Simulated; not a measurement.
## Sb: the effect of functional

The system is Sb.

```
Sb
1.0
     3.37675    0.00000    0.00000
    -1.68837    2.92435    0.00000
     0.00000    0.00000    5.50639
Sb
2
Direct
  0.66667 0.33333 0.75000
  0.33333 0.66667 0.25000
```

This isn't the form of Sb at room conditions, which is rhombohedral.

The cell isn't the ideal one: volume scaled by 1.02.

Alike in all runs:

| Quantity | Value |
| --- | --- |
| Program | unnamed code |
| Task | single point |
| Potentials or basis | all-electron LAPW, scalar-relativistic |
| Basis error allowed | 0.001 eV/atom |
| k mesh | 9 × 9 × 5 |
| Occupations | fermi-dirac, width 0.05 eV |
| Spin | no spin polarisation |

```tsv
functional	cutoff	pressure (GPa)
LDA	154 eV (chosen from the basis error)	-3.8
PBEsol	154 eV (chosen from the basis error)	?
r2SCAN	153 eV (chosen from the basis error)	-0.5
```

Q: What does the run with functional PBEsol give?

A: Pressure -2.7 GPa.

Runs at the PBE level aren't shown here.

Wall time of the runs with 2 atoms in the input: LDA single point, 4.2 s; PBEsol single point, 4.4 s; r2SCAN single point, 5.7 s. They ran on one thread of Intel Xeon Platinum 8488C (Sapphire Rapids). Each time covers all that its run computed. The hosts were shared, and the program was a development build.
